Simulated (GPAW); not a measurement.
Runs of GPAW 26.7.0 on Cu2O (Cuprite). It takes space group Pn-3m (No. 224, cubic). The conventional cell has a = 4.260 Å, b = 4.260 Å, c = 4.260 Å, α = 90.00°, β = 90.00°, γ = 90.00°. Around Cu (site symmetry -3m) lie 2 O at 1.84 Å. O (site symmetry -43m) is surrounded by 4 Cu at 1.84 Å. 

| task | level | potentials or basis | band path | band points | eigensolver | gap on the mesh (eV) | V0 of scaled cells (Å³/atom) | B0 (GPa) |
| --- | --- | --- | --- | --- | --- | --- | --- | --- |
| band structure | optPBE-vdW | GPAW PAW data sets (gpaw-data 1.2.1), pw | GXMGRX,MR | 80 | - | (a) | - | - |
| band structure | BEEF-vdW | GPAW PAW data sets (gpaw-data 1.2.1), pw | GXMGRX,MR | 80 | - | 0.63 | - | - |
| band structure | C09-vdW | GPAW PAW data sets (gpaw-data 1.2.1), pw | GXMGRX,MR | 60 | - | 0.57 | - | - |
| equation of state | PBEint | PAW data sets generated in the run's folder for this functional, pw | - | - | - | - | (d) | 120 |
| band structure | RPBE | the program's PAW data sets (release 1.2.1) made for this functional, pw | GXMGRX,MR | 100 | - | 0.55 | - | - |
| equation of state | C09-vdW | GPAW PAW data sets (gpaw-data 1.2.1), pw | - | - | - | - | 13.13 | 122 |
| equation of state | BLYP+D4 | PAW data sets generated in the run's folder for this functional, pw | - | - | davidson | - | 13.10 | (b) |
| equation of state | WC | PAW data sets generated in the run's folder for this functional, pw | - | - | - | - | 12.88 | (c) |

Alike in all rows: no spin polarisation; cell as given; k mesh 5 × 5 × 5; cutoff (eV) 800; smearing fermi-dirac 0.05 eV.

**Question.** Estimate the missing entries.

**Answer.** (a) 0.64; (b) 117; (c) 128; (d) 13.12.

Caveats: with this Cu data set, volumes or pressures lay over 1.5 % or 2 GPa off other programs in two to four cells of ten (some runs); the PAW data sets were made with another functional, which shifts forces and pressure a little (some runs); the run has no spin polarisation (some runs).

Runs at the PBE level aren't shown here.

Cost: 8 timed runs behind this (inputs of 6 atoms) took 3.8 to 5.6 min of wall time each (median 4.6 min), on one thread of Arm Neoverse V1 or Arm Neoverse V2. Among them: C09-vdW band structure, 3.8 min; BEEF-vdW band structure, 3.9 min; C09-vdW equation of state, 4.5 min; optPBE-vdW band structure, 4.7 min; WC equation of state, 5.5 min; PBEint equation of state, 5.6 min. The times give a sense of scale, and aren't a controlled comparison. The hosts were shared with other jobs, which can slow a run.
